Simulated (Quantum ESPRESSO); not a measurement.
# Ti3InC (Pm-3m) in Quantum ESPRESSO: reference runs

Reference runs on Ti3InC: the cell as given and a disturbed copy.

Program: Quantum ESPRESSO 7.5. These are calculated values, not measurements. Logs are shortened: lines on timing, memory, paths and dates and some standing lists are left out, and cuts for length are marked.

## (1) The structure

The structure is cubic, space group Pm-3m (No. 221). Conventional cell: a = 4.236 Å, b = 4.236 Å, c = 4.236 Å, α = 90.00°, β = 90.00°, γ = 90.00°. In (site symmetry m-3m) is surrounded by 12 Ti at 2.99 Å. Ti (site symmetry 4/mmm) has 2 C at 2.12 Å as nearest neighbours. C (site symmetry m-3m) has 6 Ti at 2.12 Å as nearest neighbours.

The cell comes from a database or a generator and needn't be the stable form of this composition.

## (2) Single point, PBE

pw.in

```
&CONTROL
  calculation = 'scf'
  prefix = 'pwscf'
  outdir = './tmp'
  pseudo_dir = './pseudo'
  tprnfor = .true.
  tstress = .true.
  disk_io = 'nowf'
/
&SYSTEM
  ibrav = 0
  nat = 5
  ntyp = 3
  ecutwfc = 55
  ecutrho = 440
  nbnd = 36
  occupations = 'smearing'
  smearing = 'fd'
  degauss = 0.00367493
/
&ELECTRONS
  conv_thr = 1d-09
  electron_maxstep = 120
  mixing_beta = 0.5
/
ATOMIC_SPECIES
In   114.8180 In.pbe-dn-rrkjus_psl.0.2.2.UPF
Ti    47.8670 ti_pbe_v1.4.uspp.F.UPF
C     12.0110 C.pbe-n-kjpaw_psl.1.0.0.UPF
CELL_PARAMETERS angstrom
   4.2355610800    0.0000000000    0.0000000000
   0.0000000000    4.2355610800    0.0000000000
   0.0000000000    0.0000000000    4.2355610800
ATOMIC_POSITIONS crystal
In     0.0000000000    0.0000000000    0.0000000000
Ti     0.0000000000    0.5000000000    0.5000000000
Ti     0.5000000000    0.0000000000    0.5000000000
Ti     0.5000000000    0.5000000000    0.0000000000
C      0.5000000000    0.5000000000    0.5000000000
K_POINTS automatic
6 6 6 0 0 0
```

Potentials or basis: SSSP 1.3 efficiency PBE.

The run is started by

```sh
> OMP_NUM_THREADS=1 pw.x -in pw.in > pw.out
```

pw.out:

```text
This program is part of the open-source Quantum ESPRESSO suite
     for quantum simulation of materials; please cite
         "P. Giannozzi et al., J. Phys.:Condens. Matter 21 395502 (2009);
         "P. Giannozzi et al., J. Phys.:Condens. Matter 29 465901 (2017);
         "P. Giannozzi et al., J. Chem. Phys. 152 154105 (2020);
     in publications or presentations arising from this work. More details at

     file In.pbe-dn-rrkjus_psl.0.2.2.UPF: wavefunction(s)  5S renormalized
     file C.pbe-n-kjpaw_psl.1.0.0.UPF: wavefunction(s)  2S 2P renormalized
     Message from routine setup:
     using ibrav=0 with symmetry is DISCOURAGED, use correct ibrav instead

     G-vector sticks info
     --------------------
     sticks:   dense  smooth     PW     G-vecs:    dense   smooth      PW
     Sum        2241    1117    341                80173    28353    4625

     Using Slab Decomposition

     bravais-lattice index     =            0
     lattice parameter (alat)  =       8.0041  a.u.
     unit-cell volume          =     512.7781 (a.u.)^3
     number of atoms/cell      =            5
     number of atomic types    =            3
     number of electrons       =        53.00
     number of Kohn-Sham states=           36
     kinetic-energy cutoff     =      55.0000  Ry
     charge density cutoff     =     440.0000  Ry
     scf convergence threshold =      1.0E-09
     mixing beta               =       0.5000
     number of iterations used =            8  plain     mixing
     Exchange-correlation= SLA  PW   PBX  PBC
                           (   1   4   3   4   0   0   0)

     celldm(1)=   8.004050  celldm(2)=   0.000000  celldm(3)=   0.000000
     celldm(4)=   0.000000  celldm(5)=   0.000000  celldm(6)=   0.000000

     crystal axes: (cart. coord. in units of alat)
               a(1) = (   1.000000   0.000000   0.000000 )
               a(2) = (   0.000000   1.000000   0.000000 )
               a(3) = (   0.000000   0.000000   1.000000 )

     reciprocal axes: (cart. coord. in units 2 pi/alat)
               b(1) = (  1.000000  0.000000  0.000000 )
               b(2) = (  0.000000  1.000000  0.000000 )
               b(3) = (  0.000000  0.000000  1.000000 )

     PseudoPot. # 1 for In read from file:
     In.pbe-dn-rrkjus_psl.0.2.2.UPF
     Pseudo is Ultrasoft + core correction, Zval = 13.0
     Generated using "atomic" code by A. Dal Corso  v.5.0.99 svn rev. 10869
     Using radial grid of 1241 points,  6 beta functions with:
                l(1) =   0
                l(2) =   0
                l(3) =   1
                l(4) =   1
                l(5) =   2
                l(6) =   2
     Q(r) pseudized with 0 coefficients

     PseudoPot. # 2 for Ti read from file:
     ti_pbe_v1.4.uspp.F.UPF
     Pseudo is Ultrasoft + core correction, Zval = 12.0
     Generated by new atomic code, or converted to UPF format
     Using radial grid of  851 points,  6 beta functions with:
                l(1) =   0
                l(2) =   0
                l(3) =   1
                l(4) =   1
                l(5) =   2
                l(6) =   2
     Q(r) pseudized with  6 coefficients,  rinner =    1.000   1.000   1.000
                                                       1.000   1.000

     PseudoPot. # 3 for C  read from file:
     C.pbe-n-kjpaw_psl.1.0.0.UPF
     Pseudo is Projector augmented-wave + core cor, Zval =  4.0
     Generated using "atomic" code by A. Dal Corso  v.5.1
     Shape of augmentation charge: PSQ
     Using radial grid of 1073 points,  4 beta functions with:
                l(1) =   0
                l(2) =   0
                l(3) =   1
                l(4) =   1
     Q(r) pseudized with 0 coefficients

     atomic species   valence    mass     pseudopotential
     In               13.00   114.81800     In( 1.00)
     Ti               12.00    47.86700     Ti( 1.00)
     C                 4.00    12.01100     C ( 1.00)

     48 Sym. Ops., with inversion, found

   Cartesian axes

     site n.     atom                  positions (alat units)
         1        In     tau(   1) = (   0.0000000   0.0000000   0.0000000  )
         2        Ti     tau(   2) = (   0.0000000   0.5000000   0.5000000  )
         3        Ti     tau(   3) = (   0.5000000   0.0000000   0.5000000  )
         4        Ti     tau(   4) = (   0.5000000   0.5000000   0.0000000  )
         5        C      tau(   5) = (   0.5000000   0.5000000   0.5000000  )

     number of k points=    20  Fermi-Dirac smearing, width (Ry)=  0.0037
                       cart. coord. in units 2pi/alat
        k(    1) = (   0.0000000   0.0000000   0.0000000), wk =   0.0092593
        k(    2) = (   0.0000000   0.0000000   0.1666667), wk =   0.0555556
        k(    3) = (   0.0000000   0.0000000   0.3333333), wk =   0.0555556
        k(    4) = (   0.0000000   0.0000000  -0.5000000), wk =   0.0277778
        k(    5) = (   0.0000000   0.1666667   0.1666667), wk =   0.1111111
        k(    6) = (   0.0000000   0.1666667   0.3333333), wk =   0.2222222
[... 12 lines left out ...]
        k(   19) = (   0.3333333  -0.5000000  -0.5000000), wk =   0.0555556
        k(   20) = (  -0.5000000  -0.5000000  -0.5000000), wk =   0.0092593

     Dense  grid:    80173 G-vectors     FFT dimensions: (  54,  54,  54)

     Smooth grid:    28353 G-vectors     FFT dimensions: (  40,  40,  40)

     Check: negative core charge=   -0.000003

     Initial potential from superposition of free atoms

     starting charge      49.9961, renormalised to      53.0000

     negative rho (up, down):  3.398E-03 0.000E+00
     Starting wfcs are   43 randomized atomic wfcs

     Self-consistent Calculation

     iteration #  1     ecut=    55.00 Ry     beta= 0.50
     Davidson diagonalization with overlap
     ethr =  1.00E-02,  avg # of iterations =  2.7

     negative rho (up, down):  3.188E-03 0.000E+00

     total energy              =    -520.11209172 Ry
     estimated scf accuracy    <       2.98546771 Ry

     iteration #  2     ecut=    55.00 Ry     beta= 0.50
     Davidson diagonalization with overlap
     ethr =  5.63E-03,  avg # of iterations =  3.0
[... 105 lines left out ...]
     iteration # 14     ecut=    55.00 Ry     beta= 0.50
     Davidson diagonalization with overlap
     ethr =  4.57E-12,  avg # of iterations =  4.4

     negative rho (up, down):  1.753E-03 0.000E+00

     End of self-consistent calculation

          k = 0.0000 0.0000 0.0000 (  3575 PWs)   bands (ev):

   -43.1268 -43.0352 -43.0352 -19.5445 -19.5445 -19.5445 -19.3509 -19.3509
   -19.3509 -19.1626 -19.1626 -19.1626  -0.3680  -0.3680  -0.3492  -0.3492
    -0.3492   2.1671   6.4333  11.8615  11.8615  11.8615  12.4441  12.4441
    12.5724  12.5724  12.5724  15.2994  15.2994  15.2994  15.9084  15.9084
    16.3342  16.3342  16.3342  16.7517

          k = 0.0000 0.0000 0.1667 (  3551 PWs)   bands (ev):
[... 57 lines left out ...]
   -43.0808 -43.0655 -43.0502 -19.5192 -19.4903 -19.4168 -19.3892 -19.3823
   -19.3749 -19.2619 -19.2561 -19.1287  -0.3655  -0.3372  -0.3349  -0.3265
    -0.2766   3.5344   7.6598   9.2565   9.3992  10.7954  11.2681  11.7778
    12.2901  13.7820  13.9991  14.2043  14.2607  15.0787  15.5238  15.6608
    15.7130  16.0353  17.1933  17.2063

          k = 0.0000-0.5000-0.5000 (  3532 PWs)   bands (ev):

   -43.0655 -43.0655 -43.0655 -19.5388 -19.4959 -19.3889 -19.3889 -19.3824
   -19.3824 -19.2967 -19.2373 -19.1122  -0.3752  -0.3347  -0.3347  -0.3223
    -0.2647   3.7710   8.1646   8.8003   8.8003  10.6724  11.5506  11.5506
    12.2730  14.1003  14.1003  14.2095  14.2095  15.0673  15.1129  15.7104
    15.7270  15.7628  17.2342  17.2342

          k = 0.1667 0.1667 0.1667 (  3536 PWs)   bands (ev):

   -43.1115 -43.0427 -43.0427 -19.5569 -19.4798 -19.4798 -19.3731 -19.3731
   -19.3226 -19.2819 -19.1642 -19.1642  -0.3494  -0.3494  -0.3445  -0.3343
    -0.3343   2.6804   6.8972  10.6893  10.6893  11.2151  12.0269  12.2973
    12.2973  13.0699  13.0699  14.6752  14.9597  14.9597  15.4872  15.4872
    16.0089  16.6043  16.9557  17.2759
[... 27 lines left out ...]
   -43.0787 -43.0655 -43.0522 -19.5525 -19.5188 -19.4604 -19.4371 -19.3452
   -19.3116 -19.2558 -19.2086 -19.1302  -0.3656  -0.3453  -0.3450  -0.3139
    -0.2772   3.7024   7.7566   9.2783   9.2883  10.2695  11.3842  11.8195
    12.2563  13.8947  13.9765  14.3701  14.4117  14.8117  15.1691  15.6591
    15.7143  16.3501  17.0138  17.2188

          k = 0.1667-0.5000-0.5000 (  3556 PWs)   bands (ev):

   -43.0654 -43.0654 -43.0654 -19.5624 -19.5382 -19.4609 -19.4609 -19.3109
   -19.3109 -19.2372 -19.2300 -19.1121  -0.3755  -0.3452  -0.3452  -0.3102
    -0.2669   3.9395   8.1605   8.8210   8.8210  10.2176  11.6223  11.6223
    12.2658  14.1215  14.1215  14.3560  14.3560  14.7398  14.8405  15.7076
    15.7250  16.1467  17.1331  17.1331

          k = 0.3333 0.3333 0.3333 (  3536 PWs)   bands (ev):

   -43.0807 -43.0578 -43.0578 -19.6059 -19.4965 -19.4965 -19.4874 -19.2891
   -19.2891 -19.2655 -19.1451 -19.1451  -0.3596  -0.3596  -0.3590  -0.2902
    -0.2902   3.8589   7.8571   9.3581   9.3581   9.5632  11.6499  12.0184
    12.0184  13.9165  13.9165  14.6386  14.6386  14.6555  14.7568  15.6421
    15.6421  16.8562  16.9534  16.9534

          k = 0.3333 0.3333-0.5000 (  3534 PWs)   bands (ev):

   -43.0730 -43.0654 -43.0577 -19.6208 -19.5210 -19.5123 -19.4942 -19.2822
   -19.2607 -19.2526 -19.1498 -19.1286  -0.3660  -0.3657  -0.3593  -0.2912
    -0.2771   4.0970   7.9915   9.0101   9.2891   9.3450  11.6809  11.9269
    12.1877  14.0846  14.1087  14.4274  14.4833  14.5049  14.6772  15.7011
    15.7087  16.7363  16.7647  17.0378

          k = 0.3333-0.5000-0.5000 (  3504 PWs)   bands (ev):

   -43.0653 -43.0653 -43.0653 -19.6469 -19.5370 -19.5161 -19.5161 -19.2566
   -19.2566 -19.2369 -19.1449 -19.1119  -0.3761  -0.3660  -0.3660  -0.2858
    -0.2713   4.3383   8.1562   8.8364   8.8364   9.3092  11.9274  11.9274
    12.2331  14.2009  14.2009  14.3785  14.3904  14.3916  14.3916  15.7020
    15.7119  16.6237  16.9013  16.9013

          k =-0.5000-0.5000-0.5000 (  3544 PWs)   bands (ev):

   -43.0652 -43.0652 -43.0652 -19.6799 -19.5364 -19.5364 -19.5364 -19.2368
   -19.2368 -19.2368 -19.1118 -19.1118  -0.3764  -0.3764  -0.3764  -0.2735
    -0.2735   4.5851   8.1561   8.8320   8.8320   8.8320  12.2068  12.2068
    12.2068  14.2066  14.2066  14.2066  14.2454  14.2454  14.2454  15.6993
    15.6993  16.8161  16.8161  16.8161

     the Fermi energy is    13.9029 ev

!    total energy              =    -521.24451399 Ry
     estimated scf accuracy    <          2.1E-11 Ry
     smearing contrib. (-TS)   =      -0.00204900 Ry
     internal energy E=F+TS    =    -521.24246500 Ry

     The total energy is F=E-TS. E is the sum of the following terms:
     one-electron contribution =    -148.50168184 Ry
     hartree contribution      =     103.62241523 Ry
     xc contribution           =    -106.60018597 Ry
     ewald contribution        =    -363.58855725 Ry
     one-center paw contrib.   =      -6.17445516 Ry

     convergence has been achieved in  14 iterations

     negative rho (up, down):  1.753E-03 0.000E+00

     Forces acting on atoms (cartesian axes, Ry/au):

     atom    1 type  1   force =     0.00000000    0.00000000    0.00000000
     atom    2 type  2   force =     0.00000000    0.00000000    0.00000000
     atom    3 type  2   force =     0.00000000    0.00000000    0.00000000
     atom    4 type  2   force =     0.00000000    0.00000000    0.00000000
     atom    5 type  3   force =     0.00000000    0.00000000    0.00000000

     Total force =     0.000000     Total SCF correction =     0.000000

     Computing stress (Cartesian axis) and pressure

     negative rho (up, down):  1.753E-03 0.000E+00
          total   stress  (Ry/bohr**3)                   (kbar)     P=       11.30
   0.00007684   0.00000000   0.00000000           11.30        0.00        0.00
   0.00000000   0.00007684   0.00000000            0.00       11.30        0.00
   0.00000000   0.00000000   0.00007684            0.00        0.00       11.30

=------------------------------------------------------------------------------=
   JOB DONE.
=------------------------------------------------------------------------------=
```

Wall time 71 s (1 thread of Arm Neoverse V2, shared host); peak memory 0.35 GiB.

Results:

```
Free energy            : -7091.8929 eV
Pressure               : 1.1 GPa
Band gap on the k mesh : none (metal or under the smearing width)
```

Levels at points of the mesh, in eV from the Fermi level:
```csv
k point,band 23,band 24,band 25,band 26,band 27,band 28,band 29,band 30,band 31,band 32
"(0.00, 0.00, 0.00)",-1.46,-1.46,-1.33,-1.33,-1.33,1.40,1.40,1.40,2.01,2.01
"(0.00, 0.00, -0.50)",-2.57,-1.57,-1.57,-1.05,-0.32,0.49,0.90,1.33,1.33,1.54
"(0.00, -0.50, -0.50)",-2.35,-2.35,-1.63,0.20,0.20,0.31,0.31,1.16,1.21,1.81
"(-0.50, -0.50, -0.50)",-1.70,-1.70,-1.70,0.30,0.30,0.30,0.34,0.34,0.34,1.80
```

## (3) Single point, PBE (atoms moved at random, drawn with an rms of 0.05 Å)

pw.in, as its differences from that of step 2:

```diff
@@ -34,7 +34,7 @@
 ATOMIC_POSITIONS crystal
-In     0.0000000000    0.0000000000    0.0000000000
-Ti     0.0000000000    0.5000000000    0.5000000000
-Ti     0.5000000000    0.0000000000    0.5000000000
-Ti     0.5000000000    0.5000000000    0.0000000000
-C      0.5000000000    0.5000000000    0.5000000000
+In    -0.0022870000   -0.0061900000    0.0138830000
+Ti    -0.0085100000    0.5105410000    0.4893200000
+Ti     0.5046430000    0.0000380000    0.5015570000
+Ti     0.4985330000    0.4960040000   -0.0058860000
+C      0.4969630000    0.5069840000    0.5093100000
 K_POINTS automatic
```

Potentials or basis: SSSP 1.3 efficiency PBE.

The run is started by

```sh
> OMP_NUM_THREADS=1 pw.x -in pw.in > pw.out
```

It took 5.4 min on 1 thread of Arm Neoverse V2, shared host; peak memory 0.53 GiB.

The run converged. Its results:

```
Free energy            : -7091.8027 eV
Pressure               : 1.6 GPa
Largest force          : 0.988 eV/Å
Band gap on the k mesh : none (metal or under the smearing width)
```

Forces on the atoms (eV/Å):
```
In   0.092  0.326 -0.488
Ti   0.566 -0.543  0.523
Ti  -0.332  0.474 -0.112
Ti  -0.019  0.208  0.895
C   -0.306 -0.464 -0.817
```

Stress tensor (GPa, compression positive):
```
 1.29  0.02 -0.14
 0.02  1.64 -0.39
-0.14 -0.39  1.95
```

Levels at points of the mesh, in eV from the Fermi level:
```tsv
k point	band 23	band 24	band 25	band 26	band 27	band 28	band 29	band 30	band 31	band 32
(0.00, 0.00, 0.00)	-1.45	-1.45	-1.33	-1.28	-1.27	1.34	1.40	1.40	1.86	2.00
(0.00, 0.00, -0.50)	-2.58	-1.57	-1.56	-1.05	-0.32	0.50	0.89	1.33	1.34	1.55
(0.00, -0.50, -0.50)	-2.36	-2.35	-1.63	0.20	0.21	0.30	0.32	1.16	1.21	1.79
(-0.50, -0.50, -0.50)	-1.70	-1.70	-1.69	0.29	0.31	0.32	0.34	0.35	0.35	1.79
(-0.50, 0.00, 0.00)	-2.55	-1.58	-1.57	-1.03	-0.31	0.50	0.85	1.34	1.37	1.54
(0.00, -0.50, 0.00)	-2.58	-1.57	-1.54	-1.00	-0.32	0.50	0.88	1.32	1.35	1.53
(-0.50, 0.00, 0.50)	-2.35	-2.34	-1.62	0.17	0.20	0.30	0.33	1.17	1.21	1.75
(-0.50, 0.50, 0.00)	-2.36	-2.34	-1.62	0.17	0.19	0.31	0.35	1.17	1.20	1.76
```
